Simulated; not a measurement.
GeS2 (P4_2/nmc) from a database structure, relaxed with r2SCAN+rVV10. The symmetry is P4_2/nmc (No. 137, tetragonal); conventional cell a = 3.478 Å, c = 10.985 Å, 22.15 Å³ an atom. Ge is surrounded by 4 S at 2.24 Å; S is surrounded by 2 Ge at 2.24 Å.

4 runs of a plane-wave code on this cell differ in the functional (and in the settings that go with it). Levels are in eV from each run's valence top; v1 is the last filled band, c1 the first empty one.

Run A, mean stress +0.7 GPa (compression positive):

| point | v2 | v1 | c1 | c2 |
| --- | --- | --- | --- | --- |
| Γ | -0.18 | -0.18 | 2.99 | 3.60 |
| X | -0.04 | -0.04 | 3.56 | 3.56 |
| M | -2.00 | -2.00 | 3.86 | 3.86 |

Run B, mean stress +0.9 GPa (compression positive):

| point | v2 | v1 | c1 | c2 |
| --- | --- | --- | --- | --- |
| Γ | -0.18 | -0.18 | 2.27 | 2.87 |
| X | -0.04 | -0.04 | 2.83 | 2.83 |
| M | -1.98 | -1.98 | 3.12 | 3.12 |

Run C, mean stress +0.8 GPa (compression positive):

| point | v2 | v1 | c1 | c2 |
| --- | --- | --- | --- | --- |
| Γ | -0.22 | -0.22 | 1.53 | 2.16 |
| X | -0.03 | -0.03 | 2.05 | 2.05 |
| M | -1.88 | -1.88 | 2.30 | 2.30 |

Run D, mean stress +3.3 GPa (compression positive):

| point | v2 | v1 | c1 | c2 |
| --- | --- | --- | --- | --- |
| Γ | -0.21 | -0.21 | 1.13 | 1.83 |
| X | -0.03 | -0.03 | 1.68 | 1.68 |
| M | -1.82 | -1.82 | 1.96 | 1.96 |

**Question.** Match the runs to PBE, r2SCAN, HSE06, PBE0.

**Answer.** A is PBE0, B is HSE06, C is r2SCAN, D is PBE. In order of the gap: PBE 1.13, r2SCAN 1.53, HSE06 2.27, PBE0 2.99 eV.

Calculated for a static, non-magnetic cell.

The runs are scalar-relativistic, without spin-orbit coupling.

The program warns that its thresholds are loose for a hybrid's stress.

The meshes of the hybrids are coarse, so their gaps aren't converged to the digits shown.

Timing: 6 timed runs behind this (inputs of 6 atoms) took 4.3 to 48 s of wall time each (median 22 s), on 4 threads of Arm Neoverse V1. For example: PBE band structure, 4.3 s; r2SCAN single point, 6.6 s; r2SCAN+rVV10 relaxation, 36 s; PBE0 single point, 47 s; HSE06 single point, 48 s. Launch command: `dft run input.yaml --threads 4 --pin off --max-ram 5529MiB --backend cpu --events-out ev --progress --plain --runs-dir out`. This isn't a like-for-like benchmark. The hosts were shared, and the program was a development build.
